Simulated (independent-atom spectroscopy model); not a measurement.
**TaSe₃: electron backscattering and penetration**

Material: TaSe₃, density 7.621 g/cm³ (from a DFT-relaxed cell). Simulated by single-scattering Monte Carlo in a thick homogeneous target (6000 tracks per energy, so values carry statistical noise): Dirac partial-wave elastic cross sections of free atoms and continuous slowing down by the Joy-Luo formula, without straggling or secondary electrons. Tracks are followed down to 3 % of the beam energy or 100 eV, whichever is larger.

Beam tilt 45° from the normal.

| beam (keV) | backscatter coefficient | mean exit energy / beam energy | depth holding 99 % of tracks (nm) | median deposition depth (nm) | radius holding 90 % of exits (nm) |
| --- | --- | --- | --- | --- | --- |
| 2 | 0.45 | 0.72 | 40 | 9.6 | 20 |
| 15 | 0.49 | 0.77 | 770 | 210 | 430 |
| 20 | 0.49 | 0.78 | 1200 | 330 | 690 |

Run: 0.79 s of CPU time on 1 thread of Intel(R) Xeon(R) Processor @ 2.60GHz (shared host), peak memory 0.87 GiB.
